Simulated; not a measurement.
Runs of the program on SiO2. It takes space group R32 (No. 155, trigonal). Conventional cell: a = 7.951 Å, b = 7.951 Å, c = 7.850 Å, α = 90.00°, β = 90.00°, γ = 120.00°. Around Si (site symmetry 2) lie 4 O at 1.61 to 1.62 Å. Around O (site symmetry 2) lie 2 Si at 1.61 Å. O (site symmetry 2) has 2 Si at 1.62 Å as nearest neighbours. The cell comes from a database or a generator and needn't be the stable form of this composition.

```tsv
task	level	cell	k mesh	cutoff (eV)	gap on the mesh (eV)	pressure (GPa)	relaxed volume (Å³/atom)	largest force (eV/Å)
relaxation of cell and atoms	PBE	relaxed	5 × 5 × 5	420	5.57	0.0	16.37	-
single point	PBE	as given	5 × 5 × 5	500	(c)	4.1	-	0.42
relaxation of cell and atoms	r2SCAN+rVV10	relaxed	5 × 5 × 5	500	6.21	0.0	15.78	-
relaxation of cell and atoms	RPBE+D3(BJ)	relaxed	5 × 5 × 5	420	5.65	0.0	(a)	-
single point	PBE	as given	7 × 7 × 7	420	(b)	4.1	-	0.42
```

Alike in all rows: potentials or basis built-in PAW; no spin polarisation; smearing fermi-dirac 0.05 eV.

**Question.** Fill in the values left out.

**Answer.** (a) 15.75; (b) 5.72; (c) 5.71.

Caveats: odd divisions of the mesh miss points on the zone boundary, where band edges often lie, so the gap on the mesh can be too wide; the plane-wave basis is chosen anew once the cell has moved, so the energies of steps on either side of that aren't comparable (some runs); the PAW data sets come from PBE, with cores solved anew for the run's functional, which leaves a small shift of forces and pressure (some runs).

A k mesh can miss the band edges.

Time and hardware: 5 timed runs behind this (inputs of 9 atoms) took 1.8 to 25 s of wall time each (median 12 s), on 4 threads of Intel Xeon Platinum 8488C (Sapphire Rapids). Of these: PBE single point (2 runs), 1.8 to 3 s each; PBE cell relaxation, 12 s; RPBE+D3(BJ) cell relaxation, 14 s. This isn't a like-for-like benchmark. The hosts were shared, and the program was a development build.
